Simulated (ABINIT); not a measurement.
Set up this calculation in ABINIT 10.8.3 (patched build), as the native input.

* Task: equation of state
* Functional: PBE
* Potentials or basis: JTH PAW PBE v2.0
* Cutoff: 544 eV
* k mesh: 7 × 7 × 7
* Occupations: fermi-dirac, width 0.05 eV
* Spin: no spin polarisation
* Fine-grid cutoff: 1088.46 eV
* Exchange and correlation inside the PAW spheres: full angular mesh (pawxcdev 0, this build's default; the released program takes 1)

Crystal: HgTe (Coloradoite).

```
CELL_PARAMETERS angstrom
0.00000 3.21450 3.21450
3.21450 0.00000 3.21450
3.21450 3.21450 0.00000
ATOMIC_POSITIONS crystal
Hg 0.00000 0.00000 0.00000
Te 0.75000 0.75000 0.75000
```

The input as run:

run.abi

```
# Datasets: one volume each
ndtset 7
getwfk -1
scalecart1 3*0.9795861087
scalecart2 3*0.9864848297
scalecart3 3*0.9932883884
scalecart4 3*1.0000000000
scalecart5 3*1.0066227096
scalecart6 3*1.0131594038
scalecart7 3*1.0196128224

# Pseudopotentials
pp_dirpath "./"
pseudos "Hg.GGA_PBE-JTH.xml, Te.GGA_PBE-JTH.xml"

# Structure
acell 8.5906751133 8.5906751133 8.5906751133
rprim
     0.0000000000     0.7071067812     0.7071067812
     0.7071067812     0.0000000000     0.7071067812
     0.7071067812     0.7071067812     0.0000000000
ntypat 2
znucl 80 52
natom 2
typat 1 2
xred
     0.0000000000     0.0000000000     0.0000000000
     0.7500000000     0.7500000000     0.7500000000

# Plane-wave basis
ecut 20.0
pawecutdg 40.0

# k points
kptopt 1
ngkpt 7 7 7
nshiftk 1
shiftk 0.0 0.0 0.0

# Exchange and correlation
ixc 11

# Bands and occupations
nband 13
occopt 3
tsmear 0.05 eV

# SCF cycle
nstep 100
tolvrs 1.0e-9

# Output
iomode 3
prtwf 1
prtden 0
prteig 0
prtebands 0
enunit 1
```

Potentials or basis: JTH PAW PBE v2.0.

The run is started by

```console
$ abinit run.abi > log 2>&1
```

Results of the run:

```json
{
  "Equilibrium volume": "36.92 Å³/atom (rough: see the caveat)",
  "Bulk modulus": "35 GPa (rough)"
}
```

Caveat: pressures at fixed basis lie under the slope of the energies; the minimum lies near or beyond the end of the volumes run.

It took 2.8 min on 1 thread of Arm Neoverse V1, on a shared host, peak memory 0.16 GiB.
